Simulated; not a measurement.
**Energy, volume and coordination in NaAg₂**

These are results of an electronic-structure code, DFT PBE, scalar-relativistic, plane waves, PAW, not measurements. Settings: cutoff 420 eV, Γ-centred meshes spaced at most about 0.3 Å⁻¹, and about 0.25 Å⁻¹ or finer for metals (2π included), Gaussian smearing. No spin polarisation.

All energies are static (0 K, no zero-point motion). Rows are sorted by volume; energies count from the lowest form computed. Coordination counts all near atoms (those within 1.25 times the shortest distance at each site; a plus sign parts nearer from farther groups).

```csv
row,form,source,atoms,coordination,V (Å³/atom),gap on mesh (eV),ΔE (meV/atom)
1,P-3m1,invented,3,"Na 12, Ag 12",19.9,0,148
2,P-3m1,invented,3,"Na 8+6, Ag 8+6",20.0,0,99
3,P4/mmm,invented,6,"Na 12, Ag 12",20.5,0,121
4,"MoSi2 (C11b) type, I4/mmm",invented,3,"Na 10+4, Ag 4+5",21.3,0,?
5,"cubic Laves (C15) type, Fd-3m",COD,6,"Na 16, Ag 6+6",21.5,0,0
```

The cell of row 4:

```cif
data_structure
_symmetry_space_group_name_H-M 'P 1'
_symmetry_Int_Tables_number 1
_cell_length_a 5.6508
_cell_length_b 5.6508
_cell_length_c 5.6508
_cell_angle_alpha 143.310
_cell_angle_beta 143.310
_cell_angle_gamma 52.860
_cell_volume 64.02
loop_
_atom_site_label
_atom_site_type_symbol
_atom_site_fract_x
_atom_site_fract_y
_atom_site_fract_z
_atom_site_occupancy
Na1 Na 0.00000 0.00000 0.00000 1
Ag1 Ag 0.31408 0.31408 0.00000 1
Ag2 Ag 0.68592 0.68592 0.00000 1
```

**Question.** Estimate the missing energy, and say where the row ranks.

**Answer.** 132 meV/atom, which puts it above row 3 and below row 1. Counting all near atoms, row 4 has Na 10+4, Ag 4+5 and the lowest form (row 5) has Na 16, Ag 6+6.

The lowest form is a structure that the Crystallography Open Database (COD) lists.

The k mesh leaves some 4 meV/atom of noise in the energy of each metallic cell. Cells relaxed within their symmetry can be saddle points. Some candidate types were left out of the draw beforehand, so a known form may be missing.
